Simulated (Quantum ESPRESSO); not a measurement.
Here is a Quantum ESPRESSO 7.5 calculation.

pw.in

```
&CONTROL
  calculation = 'scf'
  prefix = 'pwscf'
  outdir = './tmp'
  pseudo_dir = './pseudo'
  tprnfor = .true.
  tstress = .true.
  disk_io = 'low'
/
&SYSTEM
  ibrav = 0
  celldm(1) = 8
  nat = 2
  ntyp = 2
  ecutwfc = 45
  ecutrho = 360
  nbnd = 19
  occupations = 'smearing'
  smearing = 'fd'
  degauss = 0.00367493
/
&ELECTRONS
  conv_thr = 4d-10
  electron_maxstep = 120
  mixing_beta = 0.5
/
ATOMIC_SPECIES
Nb    92.9064 nb_pbesol_v1.uspp.F.UPF
Ti    47.8670 ti_pbesol_v1.4.uspp.F.UPF
CELL_PARAMETERS alat
  0.3876311177497  -0.5475588806169   0.0000000000000
  0.3876311177497   0.5475588806169   0.0000000000000
  0.0000000000000   0.0000000000000   1.0974456841386
ATOMIC_POSITIONS crystal
Nb     0.0000000000    0.0000000000    0.0000000000
Ti     0.5000000000    0.5000000000    0.5000000000
K_POINTS automatic
10 10 6 0 0 0
```

File pp_density.in:

```
&INPUTPP
  prefix = 'pwscf'
  outdir = './tmp'
  filplot = 'density.dat'
  plot_num = 0
/
&PLOT
  nfile = 1
  filepp(1) = 'density.dat'
  iflag = 3
  output_format = 6
  fileout = 'density.cube'
/
```

File pp_potential.in:

```
&INPUTPP
  prefix = 'pwscf'
  outdir = './tmp'
  filplot = 'potential.dat'
  plot_num = 11
/
&PLOT
  nfile = 1
  filepp(1) = 'potential.dat'
  iflag = 3
  output_format = 6
  fileout = 'potential.cube'
/
```

Potentials or basis: GBRV 1.5 PBEsol.

Command:

```sh
$ OMP_NUM_THREADS=1 mpirun -n 2 pw.x -nk 2 -in pw.in > pw.out
$ OMP_NUM_THREADS=1 mpirun -n 1 pp.x -in pp_density.in > pp_density.out
$ OMP_NUM_THREADS=1 mpirun -n 1 pp.x -in pp_potential.in > pp_potential.out
```

(1) Estimate the pressure.

(2) What does it give for the band gap on the k mesh?

## Answers

(1) -6.1 GPa.

(2) none (metal or under the smearing width).

Time and hardware: the PBEsol single point behind this (2 atoms in its input) took 32 s (wall time) on 2 MPI ranks of Arm Neoverse V2. The host was shared, so the time is rough.
